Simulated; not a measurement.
# Notes on a calculation: PbAu₂

**What was measured.** From “Superconducting density of states and bandstructure at the surface of the candidate topological superconductor Au2Pb”, 2022, arxiv:2205.07094, for a bulk crystal of PbAu2 at 300 K: lattice constant a 7.9141 ± 0.0002 Å.

The results are compared with them further down.

Computed with an electronic-structure code (plane waves, PAW, 420 eV cutoff): PBE, scalar-relativistic, no spin polarisation, Γ-centred 6×6×6 mesh, 0.05 eV Gaussian smearing; PAW files: the program's generated set soft_2.

The chain of runs began from a cell as deposited in COD, expanded in volume.

Starting cell:

```
Pb Au
1.0
     0.00000    3.97667    3.97667
     3.97667    0.00000    3.97667
     3.97667    3.97667    0.00000
Pb Au
2 4
Direct
  0.50000 0.50000 0.50000
  0.75000 0.75000 0.75000
  0.12500 0.12500 0.12500
  0.62500 0.12500 0.12500
  0.12500 0.12500 0.62500
  0.12500 0.62500 0.12500
```

The first steps of the search for zero pressure:

```
run  level  k-mesh        kind  V (Å³/atom)  P (GPa)  gap on the mesh (eV)
  1    PBE   6×6×6  fixed cell        20.96      6.0                 metal
```

(1) At which volume does PBE reach zero pressure?

Answer:

(1) About 22.2 Å³/atom, about 6 % over the start.

The steps that followed:

```
run  level  k-mesh        kind  V (Å³/atom)  P (GPa)  E − E(final) (meV/atom)  gap on the mesh (eV)
  2    PBE   6×6×6  fixed cell        21.81      1.8                      2.4                 metal
  3    PBE   6×6×6  fixed cell        22.23      0.1                      0.0                 metal
```

The cell is relaxed to zero pressure at this level.

The final structure (symmetry read at 0.01 Å). Symmetry: Fd-3m, No. 227, cubic system. Conventional cell: a = 8.111 Å, b = 8.111 Å, c = 8.111 Å, α = 90.00°, β = 90.00°, γ = 90.00°. Around Pb (site symmetry -43m) lie 12 Au at 3.36 Å and 4 Pb at 3.51 Å. Around Au (site symmetry -3m) lie 6 Au at 2.87 Å. (Shells end 15 % past the nearest neighbour.)

```csv
atom,site,symmetry,x,y,z
Pb,8a,-43m,0.5000,0.0000,0.5000
Au,16d,.-3m,0.1250,0.6250,0.1250
```

- At the final geometry the gap, band path included, is zero (metallic).
- The equation of state gives B0 = 85 GPa and B0′ = 6.0.
- Against the elements' standard states, run alike and uncorrected, the formation energy is -0.08 eV/atom.

**Against experiment.** Against the measured lattice constant a of PbAu2, 7.9141 Å (300 K; quoted in “Superconducting density of states and bandstructure at the surface of the candidate topological superconductor Au2Pb”, 2022, arxiv:2205.07094), the calculated 8.111 Å is off by +2.5 %. The calculation is for a static lattice, without zero-point motion or thermal expansion.

Spin–orbit coupling, which matters for such heavy elements, is left out.

Timing: 11 of the runs behind this (PBE single point; inputs of 6 atoms) took 1.6 to 19 s of wall time each (median 1.7 s), on 4 threads of Arm Neoverse V2. Launch command: `dft run input.yaml --threads 4 --pin off --max-ram 7168MiB --backend cpu --events-out ev --progress --plain --runs-dir out`. The hosts were shared with other jobs. The program was a development build.
